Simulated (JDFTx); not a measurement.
The system is Dy.

```
Dy
1.0
     3.59030    0.00000    0.00000
    -1.79515    3.10929    0.00000
     0.00000    0.00000    5.64750
Dy
2
Direct
  0.66667 0.33333 0.75000
  0.33333 0.66667 0.25000
```

```yaml
Program: JDFTx 1.7.0 (patched build)
Task: single point
Functional: PBE
Potentials_or_basis: PseudoDojo-SR-PBE-0.4 3+ lanthanide files
Cutoff: 653 eV
Density_cutoff: 5225 eV
k_mesh: 9 × 9 × 5
Occupations: fermi-dirac, width 0.05 eV
Spin: no spin polarisation
```

On this cell: largest force under 0.003 eV/Å; band gap on the k mesh none (metal or under the smearing width).

The same run follows on a disturbed copy (atoms moved at random, drawn with an rms of 0.05 Å):

```
Dy
1.0
     3.59030    0.00000    0.00000
    -1.79515    3.10929    0.00000
     0.00000    0.00000    5.64750
Dy
2
Direct
  0.65815 0.33166 0.74653
  0.32236 0.66572 0.25065
```

**Question.** What does the disturbed cell give?

**Answer.** The energy (extrapolated to zero smearing) moves by +0.5 meV/atom; largest force 0.079 eV/Å; band gap on the k mesh none (metal or under the smearing width).

Forces on the atoms (eV/Å):
```
Dy  -0.014  0.003  0.078
Dy   0.014 -0.003 -0.078
```

Caveats: the empty levels aren't tightly converged; the 4f electrons are frozen in the core as for a trivalent ion, so they carry no moment and show no levels.

Time and hardware: of two timed runs behind this (PBE single point; inputs of 2 atoms), the shorter took 61 s of wall time and the longer 4 min, on one thread of Arm Neoverse V2. Launch command: `jdftx -c 1 -i Dy.in -o Dy.out`. The hosts were shared, so the times are rough.
